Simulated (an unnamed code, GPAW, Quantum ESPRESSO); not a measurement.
HfPbO3: 3 runs at one level of theory

```xyz
5
Lattice="4.1555 0.0000 0.0000 0.0000 4.1555 0.0000 0.0000 0.0000 4.1555" Properties=species:S:1:pos:R:3 pbc="T T T"
Pb    0.0000    0.0000    0.0000
Hf    2.0777    2.0777    2.0777
O     2.0777    2.0777    0.0000
O     2.0777    0.0000    2.0777
O     0.0000    2.0777    2.0777
```

The cell comes from a database or a generator and needn't be the stable form of this composition.

Alike in all runs: task band structure; functional PBEsol; k mesh 7 × 7 × 7; occupations fermi-dirac, width 0.05 eV; no spin polarisation; no spin-orbit coupling. Pressure is positive in compression and, in plane waves, holds the error of the finite cutoff. Gaps are the smaller of the mesh's and the band path's.

```csv
program and potentials,plane-wave cutoff (eV),notes,band gap (eV),pressure (GPa)
"unnamed code, all-electron LAPW, scalar-relativistic",-,-,?,?
"Quantum ESPRESSO, GBRV 1.5 PBEsol",612,-,2.33,-5.31
"GPAW, PAW data sets generated for this functional",800,-,2.30,-4.04
```

Q: Estimate from the other rows what the run with the unnamed code, all-electron LAPW, scalar-relativistic gave.

A: Band gap 2.32 eV; pressure -4.37 GPa. The other rows, which needn't bracket it: band gap 2.30 to 2.33; pressure -5.31 to -4.04.

The unnamed code was a development build. The version of Quantum ESPRESSO was 7.5.
